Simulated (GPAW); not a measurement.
ScF3:

```
CELL_PARAMETERS angstrom
4.01245 0.00000 0.00000
0.00000 4.01245 0.00000
0.00000 0.00000 4.01245
ATOMIC_POSITIONS crystal
Sc 0.00000 0.00000 0.00000
F 0.00000 0.00000 0.50000
F 0.00000 0.50000 0.00000
F 0.50000 0.00000 0.00000
```

Base run:

* Program: GPAW 26.7.0
* Functional: rSCAN
* Potentials or basis: GPAW PAW data sets (gpaw-data 1.2.1)
* Cutoff: 800 eV
* Basis: pw
* k mesh: 6 × 6 × 6
* Occupations: fermi-dirac, width 0.05 eV
* Spin: no spin polarisation

Its results: band gap on the k mesh 7.02 eV, indirect (least direct gap 7.54 eV); pressure -0.9 GPa.

Question: The run is repeated on the same cell with these changes: functional from rSCAN to RPBE; potentials or basis from GPAW PAW data sets (gpaw-data 1.2.1) to the program's PAW data sets (release 1.2.1) made for this functional. What comes out?

Answer: Band gap on the k mesh 6.38 eV, indirect (least direct gap 6.90 eV); pressure 5.5 GPa.

Caveats: the PAW data sets were made with another functional, which shifts forces and pressure a little (some runs).

Wall times with 4 atoms in the input: RPBE band structure, 96 s on one thread of AMD EPYC 9R14 (Zen 4); rSCAN band structure, 2.9 min on one thread of AMD EPYC 9R45 (Zen 5). The times give a sense of scale, and aren't a controlled comparison. The hosts were shared, so the times are rough.
